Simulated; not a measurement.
What does this script print? It uses the Python package of the program (0.2.0).

Contents of `POSCAR_sns`:
```text
SnS
1.0
   2.07400000   -5.74000000    0.00000000
   2.07400000    5.74000000    0.00000000
   0.00000000    0.00000000    4.17700000
Sn S
2 2
Direct
   0.88000000    0.12000000    0.25000000
   0.12000000    0.88000000    0.75000000
   0.65100000    0.34900000    0.25000000
   0.34900000    0.65100000    0.75000000
```

`sns_partial.py`
```python
"""Densities of the top valence and bottom conduction bands of SnS."""

import itertools
import warnings

import dft as az
from ase.io import read
import numpy as np

KGRID = (4, 4, 4)
FUNCTIONAL = "pbesol"
SMEARING = "fixed"


def main() -> None:
    warnings.simplefilter("ignore", az.DeckWarning)

    atoms = read("POSCAR_sns", format="vasp")
    sns = az.Crystal.from_ase(atoms)

    base = (
        sns.calculation()
        .pseudopotentials("paw")
        .kpoints(*KGRID, center="gamma")
        .functional(FUNCTIONAL)
        .occupations(SMEARING)
        .band_densities([("v2", "v1"), ("c1", "c2")])
    )
    with warnings.catch_warnings(record=True) as caught:
        warnings.simplefilter("always")
        result = base.run()
    print("warnings raised:", sorted(w.category.__name__ for w in caught) or "none")
    r = result.report
    # share of each window within a sphere about each atom, summed on the grid
    cell = np.asarray(result.lattice.cell_ang)
    for names, window in zip([("v2", "v1"), ("c1", "c2")], result.band_densities().windows):
        density = window.outcome.density
        rho = density.channels[0].density_e_per_ang3
        axes = density.fft_grid_basis @ cell
        points = np.stack(np.meshgrid(*(np.arange(n) / n for n in rho.shape), indexing="ij"), axis=-1)
        print("bands", names, "electrons", np.round(window.outcome.n_electrons, 3), "peak", round(float(rho.max()), 3), "e/A^3")
        for index, site in enumerate(result.lattice.sites):
            offset = points - np.asarray(site.position_ang) @ np.linalg.inv(axes)
            offset -= np.round(offset)
            distance = np.min([np.linalg.norm((offset + image) @ axes, axis=-1) for image in itertools.product((-1, 0, 1), repeat=3)], axis=0)
            print(f"   {index} {site.symbol:2s} {100 * rho[distance < 1.2].sum() / rho.sum():5.1f} % within 1.2 A")


if __name__ == "__main__":
    main()
```

```console
$ python sns_partial.py
warnings raised: ['DeckWarning']
bands ('v2', 'v1') electrons [4.] peak 0.261 e/A^3
   0 Sn   8.3 % within 1.2 A
   1 Sn   8.3 % within 1.2 A
   2 S   22.9 % within 1.2 A
   3 S   22.9 % within 1.2 A
bands ('c1', 'c2') electrons [4.] peak 0.159 e/A^3
   0 Sn  11.9 % within 1.2 A
   1 Sn  11.9 % within 1.2 A
   2 S   11.0 % within 1.2 A
   3 S   11.0 % within 1.2 A
```

Reading the output:
- Of the deposited cell: it was measured well above room temperature.
- This is a high-temperature or high-pressure form, not the ambient phase.
- The starting cell is as deposited in a crystallographic database; the results hold for this polymorph, which needn't be the stable one.
- The windows are summed over all k-points with every state counted as full, the empty ones too; where a window cuts a degenerate level its bands share the weight. Values near the nuclei depend on the potentials. Spheres that overlap count density twice, so shares are no populations.
- Hardware and time: 3.8 s on 1 thread of Arm Neoverse V2, on a shared host, peak memory 0.47 GiB.
